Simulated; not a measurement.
# Ionic part of the dielectric constant of RbCl at 14 GPa, mode by mode

Computed with DFT PBEsol, scalar-relativistic, plane waves, PAW. Settings: 420 eV plane-wave cutoff, Γ-centred 6×6×6 mesh, fixed occupations. No spin polarisation. Phonons by linear response, acoustic sum rule imposed.

Symmetry: Pm-3m, No. 221, cubic system. The conventional cell has a = 3.501 Å, b = 3.501 Å, c = 3.501 Å, α = 90.00°, β = 90.00°, γ = 90.00°. Rb (site symmetry m-3m) has 8 Cl at 3.03 Å as nearest neighbours. Cl (site symmetry m-3m) has 8 Rb at 3.03 Å as nearest neighbours.

Other phases may be more stable at this pressure.

The primitive cell has V = 42.92 Å³ and ε∞,xx = 3.326. Each polar mode adds Δε = (4.92064×10⁷/V)·S/ν² along x, with S its oscillator strength in e²/amu, ν in cm⁻¹ and V in Å³.

Question: From these modes, find each Δε and ε0,xx.
| ν (cm⁻¹) | S_xx (e²/amu) |
| --- | --- |
| 209.6 | 0.06212 |

Answer:
| ν (cm⁻¹) | Δε |
| --- | --- |
| 209.6 | 1.62 |

The sum is 1.621, so ε0,xx = 4.95; the run's tensor has 4.95.

Question: Where do the longitudinal modes lie for a wave vector along x?

Answer: At 256 cm⁻¹. The Lyddane–Sachs–Teller product Π(ν_LO/ν_TO)² = 1.49 matches ε0/ε∞ = 1.49.

This CsCl-type form isn't the usual stable structure of the compound at low pressure.

Cost: the PBEsol phonon run behind this needed 6.3 s of wall time on one thread (processor not recorded). The program was a development build.
